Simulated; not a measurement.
Density of states of KHg₂ (Imma, a = 5.098 Å, b = 8.072 Å, c = 8.760 Å, α = 90.00°, β = 90.00°, γ = 90.00°), in states per eV and primitive cell, averaged over bins of 0.3 eV. Computed with DFT PBEsol, scalar-relativistic, plane waves, PAW.

Cutoff 420 eV; k points 8×8×8 on the computed 6-atom cell (Γ-centred); Gaussian smearing, width 0.10 eV; no spin polarisation.

The cell is relaxed at this level. The states (both spins) are summed by tetrahedra on a 12×12×12 mesh at the self-consistent density. Energies are bin centres; the table starts no lower than −8 eV and ends at 6 eV, or lower where the solved bands end.

It is a metal at this level.

```tsv
E − E_F (eV)	total	Hg 5d	Hg 6s	K 4s	K 3p
-7.80	19.19	18.58	0.50	0.06	0.02
-7.50	34.12	32.20	1.66	0.15	0.03
-7.20	23.20	20.71	2.14	0.24	0.05
-6.90	21.24	20.65	0.40	0.12	0.02
-6.60	18.54	18.21	0.18	0.09	0.01
-6.30	18.92	18.37	0.36	0.14	0.01
-6.00	1.95	1.11	0.63	0.19	0.01
-5.70	1.27	0.48	0.64	0.12	0.01
-5.40	1.19	0.36	0.71	0.09	0.01
-5.10	1.14	0.25	0.69	0.17	0.01
-4.80	2.78	0.54	1.94	0.23	0.02
-4.50	1.92	0.31	1.43	0.14	0.01
-4.20	1.69	0.22	1.31	0.10	0.01
-3.90	1.79	0.19	1.39	0.13	0.01
-3.60	1.56	0.14	1.19	0.15	0.01
-3.30	1.18	0.10	0.93	0.08	0.00
-3.00	1.37	0.09	1.09	0.09	0.00
-2.70	1.44	0.08	1.16	0.07	0.00
-2.40	1.13	0.06	0.91	0.04	0.00
-2.10	0.74	0.03	0.59	0.02	0.00
-1.80	0.90	0.03	0.67	0.05	0.00
-1.50	0.99	0.03	0.56	0.23	0.00
-1.20	1.33	0.03	0.48	0.55	0.00
-0.90	1.41	0.02	0.39	0.61	0.00
-0.60	1.76	0.03	0.40	0.74	0.00
-0.30	2.34	0.03	0.39	0.89	0.01
0.00	3.15	0.03	0.35	0.87	0.01
0.30	3.12	0.02	0.26	0.46	0.00
0.60	3.01	0.02	0.15	0.22	0.00
0.90	2.64	0.01	0.10	0.19	0.00
1.20	2.65	0.01	0.07	0.21	0.00
1.50	2.61	0.01	0.07	0.16	0.00
1.80	1.98	0.01	0.11	0.19	0.00
2.10	2.01	0.02	0.15	0.24	0.00
2.40	2.52	0.02	0.22	0.33	0.00
2.70	2.93	0.02	0.21	0.36	0.00
3.00	3.33	0.02	0.20	0.33	0.00
3.30	3.61	0.02	0.24	0.27	0.00
3.60	3.33	0.01	0.21	0.20	0.00
3.90	3.74	0.02	0.21	0.27	0.00
4.20	3.75	0.01	0.16	0.22	0.00
4.50	3.90	0.01	0.12	0.17	0.00
4.80	3.65	0.01	0.09	0.16	0.00
5.10	4.91	0.01	0.09	0.15	0.00
5.40	3.80	0.01	0.06	0.12	0.00
5.70	4.99	0.01	0.07	0.25	0.00
```

The columns after the total are the Löwdin projections on the occupied valence shells of the potentials. The rest of the total lies in shells that are empty in the free atom, which aren't projected, and between the atoms.

Spin-orbit coupling is left out, which matters for the bands of heavy elements.

Cost: 1 run of about 2.9 core-minutes, on Intel Xeon Platinum 8488C (Sapphire Rapids) (shared hosts).